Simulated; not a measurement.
Input deck for the program, then the block of the output on the nuclei.

The cell is a Materials Project structure (computed, not necessarily an observed phase), taken as it stands.

```yaml
crystal:
  lattice:
    - [9.153098, 0.0, 0.0]
    - [0.0, 5.53654833, 0.0]
    - [0.0, 0.0, 7.36427117]
  atoms:
    - { symbol: Ba, position: [0.68385092, 0.25, 0.34507912] }
    - { symbol: Ba, position: [0.31614908, 0.75, 0.65492088] }
    - { symbol: Ba, position: [0.81614908, 0.75, 0.84507912] }
    - { symbol: Ba, position: [0.18385092, 0.25, 0.15492088] }
    - { symbol: Cr, position: [0.05729543, 0.25, 0.69431292] }
    - { symbol: Cr, position: [0.94270457, 0.75, 0.30568708] }
    - { symbol: Cr, position: [0.44270457, 0.75, 0.19431292] }
    - { symbol: Cr, position: [0.55729543, 0.25, 0.80568708] }
    - { symbol: O, position: [0.91827594, 0.50831377, 0.17742122] }
    - { symbol: O, position: [0.08172406, 0.00831377, 0.82257878] }
    - { symbol: O, position: [0.58172406, 0.49168623, 0.67742122] }
    - { symbol: O, position: [0.41827594, 0.99168623, 0.32257878] }
    - { symbol: O, position: [0.08172406, 0.49168623, 0.82257878] }
    - { symbol: O, position: [0.91827594, 0.99168623, 0.17742122] }
    - { symbol: O, position: [0.41827594, 0.50831377, 0.32257878] }
    - { symbol: O, position: [0.58172406, 0.00831377, 0.67742122] }
    - { symbol: O, position: [0.38952141, 0.25, 0.88318849] }
    - { symbol: O, position: [0.61047859, 0.75, 0.11681151] }
    - { symbol: O, position: [0.11047859, 0.75, 0.38318849] }
    - { symbol: O, position: [0.88952141, 0.25, 0.61681151] }
    - { symbol: O, position: [0.68044774, 0.25, 0.96756917] }
    - { symbol: O, position: [0.31955226, 0.75, 0.03243083] }
    - { symbol: O, position: [0.81955226, 0.75, 0.46756917] }
    - { symbol: O, position: [0.18044774, 0.25, 0.53243083] }
kpoints:
  mp_grid: { grid: [3, 4, 3] }
scf:
  occupations: { method: fermi_dirac, width: 0.02 }
hamiltonian:
  xc: r2scan
  pseudopotentials: { kind: paw }
output:
  forces: true
  stress: true
  populations: true
  efg:
    quadrupole_moments_barn: { Ba: 0.236, Cr: -0.15, O: -0.02558 }
    contact_densities: true
```

```sh
dft run input.yaml --threads 1 --pin off --max-ram 2560MiB --backend cpu --events-out ev --progress --plain --runs-dir out
```

Of the output, the block on the nuclei alone is shown; the set-up, the SCF iterations, energies, forces and stress are cut. One atom of each set with nearly equal values is shown.

```
--- PAW observables at the nuclei: V_zz in 10²¹ V/m², potentials from the cell's mean, atoms counted from 1 ---
  atom   1  Ba V_zz =    +8.635417   η = 0.4627   by run symmetry: allowed   C_q = +49.2776 MHz
            electrostatic potential = -9621.259241 V   contact ρ = 2064259.486739 e/Å³
  atom   5  Cr V_zz =    -1.543762   η = 0.2236   by run symmetry: allowed   C_q = +5.5992 MHz
            electrostatic potential = -2853.814957 V   contact ρ = 76274.293836 e/Å³
  atom   9  O  V_zz =    +3.275905   η = 0.4315   by run symmetry: allowed   C_q = -2.0262 MHz
            electrostatic potential = -622.502402 V   contact ρ = 2155.035383 e/Å³
  atom  17  O  V_zz =    +2.747534   η = 0.2710   by run symmetry: allowed   C_q = -1.6994 MHz
            electrostatic potential = -622.481827 V   contact ρ = 2155.203098 e/Å³
  atom  21  O  V_zz =    +2.853605   η = 0.3962   by run symmetry: allowed   C_q = -1.7650 MHz
            electrostatic potential = -622.518407 V   contact ρ = 2155.283223 e/Å³
```

The run took 57 s of wall time (57 s of CPU time) and 1.6 GiB at its peak, on 1 thread of Intel Xeon 6975P-C (Granite Rapids) (x86_64; 24 cores open to the job, memory cap 2.5 GiB, no GPU), a shared host with a load of 0.5 a core.

The largest force is 0.4 eV/Å, so the atoms aren't at the calculated equilibrium and relaxing them would move these values. Without spin–orbit coupling (the program notes it for Ba) the gradients can shift by some per cent, and by up to a factor of two, as the program warns.
